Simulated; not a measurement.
**HgSO4: reading a single point**

```yaml
crystal:
  lattice:
    - [4.83400, 0.00000, 0.00000]
    - [0.00000, 4.86840, 0.00000]
    - [0.00000, 0.00000, 6.64916]
  atoms:
    - { symbol: O, position: [0.71240, 0.03930, 0.00000] }
    - { symbol: O, position: [0.28760, 0.53930, 0.50000] }
    - { symbol: S, position: [0.67450, 0.74440, 0.00000] }
    - { symbol: S, position: [0.32550, 0.24440, 0.50000] }
    - { symbol: O, position: [0.81040, 0.60610, 0.17910] }
    - { symbol: O, position: [0.81040, 0.60610, 0.82090] }
    - { symbol: O, position: [0.18960, 0.10610, 0.67910] }
    - { symbol: O, position: [0.18960, 0.10610, 0.32090] }
    - { symbol: Hg, position: [0.17242, 0.25000, 0.00000] }
    - { symbol: Hg, position: [0.82758, 0.75000, 0.50000] }
    - { symbol: O, position: [0.37090, 0.68200, 0.00000] }
    - { symbol: O, position: [0.62910, 0.18200, 0.50000] }
```

Method: PBE, no spin polarisation; PAW, plane waves to 420 eV, 5×5×4 Γ-centred mesh, fermi-dirac occupations (width 0.1 eV), atoms fixed.

- Formation energy: -0.97 eV an atom against the elements' usual phases (free molecules for gases, crystals otherwise, with no correction for O₂ or N₂), so it is bound against them; other compounds may still compete. Relaxing would lower it.
- Stress: The pressure is 3.7 GPa (compression positive), so with the atoms held at these fractions the cell would first expand; the forces are large, so a full relaxation may end otherwise. The principal stresses 0.6, 2.8, 7.6 GPa differ, so its shape would change too.
- Electronic structure: The gap is 1.47 eV, indirect (the least direct gap found is 1.79 eV).
- Band edges: Within 0.7 eV of the edges, the states project mainly on O p (91 %) below the gap and on Hg s (65 %), O s (15 %) and O p (13 %) above it.
- Charges: Bader charges in e: Hg +1.23, S +3.83, O -1.32 to -1.24. In the mean S gives up most and O takes most.
- Forces: The largest is on S3 (and as large on other atoms): 2.39 eV/Å, components (-0.31, -2.37, 0.00). It makes 180° with the line to a nearest neighbour, O1 at 1.45 Å, pointing away from it.

Origin: a database entry at a rescaled volume. Caveats: no spin-orbit coupling, which can shift this gap by tenths of an eV; forces this large suggest misplaced atoms in the database entry; atoms or cell far from equilibrium.

The run behind this (12 atoms in its input) took 1.7 min of wall time on one thread (processor not recorded). The program was a development build.
